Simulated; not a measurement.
Input and command of a calculation (plane waves; scalar-relativistic PAW potentials unless the input names others):

```yaml
crystal:
  lattice:
    - [4.5071361623, 0.0, 0.0]
    - [-2.2535680811, 3.9032944149, 0.0]
    - [0.0, 0.0, 10.9279840606]
  atoms:
    - { symbol: In, position: [0.0, 0.0, 0.5] }
    - { symbol: In, position: [0.3333333333, 0.6666666667, 0.1545203915] }
    - { symbol: In, position: [0.6666666667, 0.3333333333, 0.8454796085] }
    - { symbol: Sb, position: [0.0, 0.0, 0.0] }
    - { symbol: Te, position: [0.3333333333, 0.6666666667, 0.6717533243] }
    - { symbol: Te, position: [0.6666666667, 0.3333333333, 0.3282466757] }
basis:
  ecutwfc: 420
kpoints:
  mp_grid: { grid: [9, 9, 4] }
hamiltonian:
  xc: pbe
scf:
  occupations: { method: gaussian, width: 0.1 }
  max_iter: 75
output:
  forces: true
  eigenvalues: true
  stress: true
total_charge: -6
```

```bash
dft run input.yaml --threads 1 --pin off --max-ram 2560MiB --backend cpu --events-out ev --progress --plain --runs-dir out
```

Abridged log:
```
Basis set: ecut = 420 eV, 3763 PW (Γ), exchange–correlation on 64×64×150 points (8 copies of the dense FFT grid, shifted against one another)
Bands: 56, of which v1, the nominal top of the filled ones, is band 46 counted from 1 (45 counted from 0)
Symmetry: 12 space group operations
k-points: 43 of 324
SCF iter   1: F=—  HF=-37211.931155 eV  |F-HF|=—  |Δ(HF+E_count)|=         —  Δρ=1.77e-1  dr2=6.53e1  ethr=1.77e-3  ⟨swp⟩=9.4  Hψ=11268  notcnv=0  defer=7
SCF iter   2: F=—  HF=-37196.394672 eV  |F-HF|=—  |Δ(HF+E_count)|=    1.55e1  Δρ=1.35e-1  dr2=2.45e1  ethr=1.77e-3  ⟨swp⟩=5.0  Hψ=9186  notcnv=0  defer=123
SCF iter   3: F=—  HF=-37183.365318 eV  |F-HF|=—  |Δ(HF+E_count)|=    1.30e1  Δρ=1.90e-2  dr2=1.02e0  ethr=1.77e-3  ⟨swp⟩=4.0  Hψ=6671  notcnv=0  defer=124
SCF iter   4: F=—  HF=-37183.149225 eV  |F-HF|=—  |Δ(HF+E_count)|=   2.16e-1  Δρ=6.93e-3  dr2=1.40e-1  ethr=1.11e-3  ⟨swp⟩=3.0  Hψ=4396  notcnv=0  defer=124
SCF iter   5: F=—  HF=-37183.117397 eV  |F-HF|=—  |Δ(HF+E_count)|=   3.18e-2  Δρ=1.97e-3  dr2=1.96e-2  ethr=1.52e-4  ⟨swp⟩=2.0  Hψ=4011  notcnv=0  defer=124
SCF iter   6: F=—  HF=-37183.118641 eV  |F-HF|=—  |Δ(HF+E_count)|=   1.24e-3  Δρ=7.97e-4  dr2=2.66e-3  ethr=2.13e-5  ⟨swp⟩=2.7  Hψ=2939  notcnv=0  defer=124
SCF iter   7: F=—  HF=-37183.118748 eV  |F-HF|=—  |Δ(HF+E_count)|=   1.07e-4  Δρ=1.68e-4  dr2=1.03e-4  ethr=2.89e-6  ⟨swp⟩=2.0  Hψ=4273  notcnv=0  defer=124
SCF iter   8: F=—  HF=-37183.118782 eV  |F-HF|=—  |Δ(HF+E_count)|=   3.46e-5  Δρ=5.97e-5  dr2=2.42e-5  ethr=1.12e-7  ⟨swp⟩=2.0  Hψ=4290  notcnv=0  defer=124
SCF iter   9: F=—  HF=-37183.118830 eV  |F-HF|=—  |Δ(HF+E_count)|=   4.74e-5  Δρ=2.47e-5  dr2=3.66e-6  ethr=2.63e-8  ⟨swp⟩=2.0  Hψ=3912  notcnv=0  defer=124
SCF iter  10: F=—  HF=-37183.118829 eV  |F-HF|=—  |Δ(HF+E_count)|=   3.70e-7  Δρ=7.90e-6  dr2=3.76e-7  ethr=3.97e-9  ⟨swp⟩=2.0  Hψ=3845  notcnv=0  defer=124
SCF iter  11: F=-37183.118829 eV  HF=-37183.118829 eV  |F-HF|=5.86e-9  |Δ(HF+E_count)|=   3.23e-8  Δρ=2.83e-6  dr2=3.14e-8  ethr=1.09e-10  ⟨swp⟩=13.5  Hψ=11914  notcnv=0
SCF 1 converged in 11 iterations: F = -37183.118829 eV  dr2 = 3.14e-8
SCF converged after 11 iterations
Free energy (F): -37183.118829 eV
Harris-Foulkes:  -37183.118829 eV  (|F-HF|=5.86e-9)
Internal energy: -37183.092136 eV  (E = F + TS)
E sigma→0 (E₀):  -37183.105483 eV
Entropy (-TS):   -0.026694 eV (-4.449 meV/atom)
Fermi energy:    10.378731 eV
--- Forces (eV/Å), atoms counted from 1 ---
  atom   1  In     0.00000000     0.00000000     0.00000000
  atom   2  In     0.00000000     0.00000000    -0.16166844
  atom   3  In     0.00000000     0.00000000     0.16166844
  atom   4  Sb     0.00000000     0.00000000     0.00000000
  atom   5  Te     0.00000000     0.00000000    -0.06644887
  atom   6  Te     0.00000000     0.00000000     0.06644887
--- Stress (GPa, compression-positive) ---
        2.818719       0.000000       0.000000
        0.000000       2.818719       0.000000
        0.000000       0.000000       2.739082
  P = ⅓ Tr σ = 2.7922 GPa (27.922 kbar)
```

Question: What should be changed?

Answer: The fault is a net charge on a solid that should be neutral, 6 electrons a cell too many, offset by a uniform background, so that energy and pressure hang on that convention (total_charge: not typed → -6, the first being the value of the sound run). Setting it back cures it. The run converged all the same, with a total energy on another zero, pressure 2.79 GPa (with the neutralising background of the charged cell), largest force 0.162 eV/Å, no gap on the mesh, so convergence alone doesn't show that an input is right. A reference run on usual settings, whose relaxation ended at this geometry, converged, and the end of its own relaxation has pressure -2.17 GPa, largest force 0.005 eV/Å, no gap on the mesh (its cell was held, or driven to that pressure on purpose).

It took 26 s on 1 thread of Arm Neoverse V2, on a shared host, peak memory 0.64 GiB.